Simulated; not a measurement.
**ZnFe: strain energy, fitted**

ZnFe, P4/mmm, a = 2.565 Å, c = 3.852 Å. The structure is a Materials Project entry; whether it is the stable form wasn't checked. The program: PBE, PAW, 420 eV, Γ-centred 16×16×12 mesh on 2 atoms, Gaussian smearing 0.10 eV; collinear spin, largest moment 2.4 μB. Series: strain along c alone, the other axes held, atoms fixed by symmetry; x is the strain in per cent. y is the free energy over the unstrained cell, V0 = 12.673 Å³/atom.

```
x (%) y (meV/atom)
 -3.0          6.98
 -2.0          3.10
 -1.0          0.77
  0.0          0.00
  1.0          0.76
  2.0          2.99
  3.0             ?
```

**Question.** Fit y = c2 x² + c3 x³ to the other rows, turn c2 into a modulus, and predict the missing energy.

**Answer.** Least squares on the rows shown. y = 0.7598 x² − 0.005504 x³. In eV per unit strain² c2 is 7.598; this is C33 with relaxed ions (E = ½ C33 V0 ε²): 2 × 7.598 × 160.2 / (12.673) = 192 GPa. At x = 3.0 the fit asked for gives 6.69 meV/atom. The run gave 6.68 meV/atom, so the fit is 0.01 meV/atom too high, within twice the rms miss on the fitted rows (0.009 meV/atom).

Only parallel moments were tried here.

Timing: 7 of the runs behind this (PBE single point; inputs of 2 atoms) took 28 to 29 s of wall time each (median 28 s), on one thread (processor not recorded). Launch command: `dft run input.yaml --threads 1 --pin off --max-ram 1331MiB --backend cpu --events-out ev --progress --plain --runs-dir out`. The program was a development build.
